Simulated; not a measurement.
Input deck for the program, then the block of the output on the nuclei.

The start is a computed structure from the Materials Project (it need not be an observed phase).

```yaml
crystal:
  lattice:
    - [6.2864366276, 0.0, 0.0]
    - [-3.1432183138, 5.4442138188, 0.0]
    - [0.0, 0.0, 4.840694]
  atoms:
    - { symbol: Sn, position: [0.0, 0.0, 0.0] }
    - { symbol: H, position: [0.3333333333, 0.6666666667, 0.84677] }
    - { symbol: H, position: [0.6666666667, 0.3333333333, 0.15323] }
    - { symbol: H, position: [0.510666, 0.755333, 0.557473] }
    - { symbol: H, position: [0.244667, 0.755333, 0.557473] }
    - { symbol: H, position: [0.244667, 0.489334, 0.557473] }
    - { symbol: H, position: [0.755333, 0.244667, 0.442527] }
    - { symbol: H, position: [0.489334, 0.244667, 0.442527] }
    - { symbol: H, position: [0.755333, 0.510666, 0.442527] }
    - { symbol: "N", position: [0.3333333333, 0.6666666667, 0.634875] }
    - { symbol: "N", position: [0.6666666667, 0.3333333333, 0.365125] }
    - { symbol: F, position: [0.304971, 0.1524855, 0.767268] }
    - { symbol: F, position: [0.8475145, 0.1524855, 0.767268] }
    - { symbol: F, position: [0.8475145, 0.695029, 0.767268] }
    - { symbol: F, position: [0.1524855, 0.8475145, 0.232732] }
    - { symbol: F, position: [0.695029, 0.8475145, 0.232732] }
    - { symbol: F, position: [0.1524855, 0.304971, 0.232732] }
kpoints:
  mp_grid: { grid: [4, 4, 4] }
scf:
  occupations: { method: fermi_dirac, width: 0.02 }
hamiltonian:
  xc: pbe
  pseudopotentials: { kind: paw }
output:
  forces: true
  stress: true
  populations: true
  efg:
    quadrupole_moments_barn: { Sn: -0.132, H: 0.00285783, "N": 0.02044 }
    contact_densities: true
  write_density: true
  write_potential: true
  elf: true
  volumetric_format: npy
relax:
  f_tol: 0.02
  max_steps: 60
```

The quadrupole moment typed for Sn is that of the 23.9 keV Mössbauer state of ¹¹⁹Sn; the ground state has I = 1/2 and no quadrupole moment.

```sh
dft run input.yaml --threads 1 --pin off --max-ram 2560MiB --backend cpu --events-out ev --progress --plain --runs-dir out
```

The run relaxes the ions first, and the block belongs to the relaxed positions.

Of the output, the block on the nuclei alone is shown; the set-up, the SCF iterations, energies, forces and stress are cut. One atom of each set with nearly equal values is shown.

```
--- PAW observables at the nuclei: V_zz in 10²¹ V/m², potentials from the cell's mean, atoms counted from 1 ---
  atom   1  Sn V_zz =    +1.674371   η = 0.0000   by run symmetry: allowed   C_q = -5.3442 MHz
            electrostatic potential = -8164.319902 V   contact ρ = 1236219.268255 e/Å³
  atom   2  H  V_zz =    +3.175442   η = 0.0000   by run symmetry: allowed   C_q = +0.2194 MHz
            electrostatic potential = -34.546196 V   contact ρ = 3.038117 e/Å³
  atom   4  H  V_zz =    +2.901884   η = 0.0160   by run symmetry: allowed   C_q = +0.2005 MHz
            electrostatic potential = -34.577999 V   contact ρ = 2.966919 e/Å³
  atom  10  N  V_zz =    +0.588650   η = 0.0000   by run symmetry: allowed   C_q = +0.2909 MHz
            electrostatic potential = -506.462737 V   contact ρ = 1410.672507 e/Å³
  atom  12  F  V_zz =   +12.031651   η = 0.0281   by run symmetry: allowed
            electrostatic potential = -733.960137 V   contact ρ = 3128.023705 e/Å³
```

The relaxation (7 steps) took 41 s of wall time (41 s of CPU time) and 0.5 GiB at its peak, on 1 thread of Arm Neoverse V2 (aarch64; 8 cores open to the job, memory cap 2.5 GiB, no GPU), a shared host with a load of 0.8 a core.

Without spin–orbit coupling (the program notes it for Sn) the gradients can shift by some per cent, and by up to a factor of two, as the program warns. The lattice is static: at room temperature ammonium may turn and average the couplings of its hydrogen.
